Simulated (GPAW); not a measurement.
Runs of GPAW 26.7.0 on TaC. The structure is cubic, space group Fm-3m (No. 225). Conventional cell: a = 4.446 Å, b = 4.446 Å, c = 4.446 Å, α = 90.00°, β = 90.00°, γ = 90.00°. Ta (site symmetry m-3m) is surrounded by 6 C at 2.22 Å. Around C (site symmetry m-3m) lie 6 Ta at 2.22 Å. 

```tsv
task	level	potentials or basis	spin	U	k mesh	cutoff (eV)	band path	band points	spin axis theta (degrees)	spin axis phi (degrees)	older calculator (legacy_gpaw)	mesh quality	pressure (GPa)	V0 of scaled cells (Å³/atom)	B0 (GPa)
equation of state	optPBE-vdW	GPAW PAW data sets (gpaw-data 1.2.1), pw	off	-	8 × 8 × 8	800	-	-	-	-	-	not flagged	-	(a)	313
band structure	PBE	PAW data sets generated in the run's folder for this functional, pw	off	-	8 × 8 × 8	800	GXWKGLUWLK,UX	100	-	-	-	not flagged	7.4	-	-
one-shot levels on a semilocal density	PBE	GPAW PAW data sets (gpaw-data 1.2.1), pw	off	-	6 × 6 × 6	600	-	-	-	-	-	coarse	7.4	-	-
band structure	LDA	PAW data sets generated in the run's folder for this functional, pw	off	-	8 × 8 × 8	800	GXWKGLUWLK,UX	80	-	-	-	not flagged	-8.2	-	-
band structure	r2SCAN+U	GPAW PAW data sets (gpaw-data 1.2.1), pw	off	Ta d U = 4 eV	8 × 8 × 8	800	GXWKGLUWLK,UX	80	-	-	-	not flagged	(b)	-	-
band structure	r4SCAN	GPAW PAW data sets (gpaw-data 1.2.1), pw	SOC, no magnetisation	-	8 × 8 × 8	800	GXWKGLUWLK,UX	100	0	0	-	not flagged	0.1	-	-
equation of state	PBE	GPAW PAW data sets (gpaw-data 1.2.1), pw	off	-	8 × 8 × 8	800	-	-	-	-	-	not flagged	-	11.23	324
```

Alike in all rows: cell as given; smearing fermi-dirac 0.05 eV.

Task: Estimate the missing entries.

Result: (a) 11.42; (b) 14.2.

Caveats: some runs use coarse meshes; the PAW data sets were made with another functional, which shifts forces and pressure a little (some runs); spin-orbit coupling is left out, which moves the levels of the heavy elements (some runs); the cutoff is short for stress and forces, so pressures can be off by a GPa or more (some runs); one-shot exact exchange on a metal's smeared states is rough (some runs); U without spin polarisation on a metal has little footing (some runs); the U is typed as a test and isn't derived for this compound (some runs); spin-orbit coupling was added after a scalar SCF, so levels and gaps hold it while energy, forces, pressure and moments don't (some runs).

Time and hardware: 7 timed runs behind this (inputs of 2 atoms) took 34 s to 15 min of wall time each (median 94 s), on one thread of Arm Neoverse V2. Of these: LDA band structure, 34 s; PBE band structure, 39 s; PBE equation of state, 88 s; r2SCAN+U band structure, 94 s; optPBE-vdW equation of state, 97 s; r4SCAN band structure, 1.8 min. The times give a sense of scale, and aren't a controlled comparison. The hosts were shared, so the times are rough.
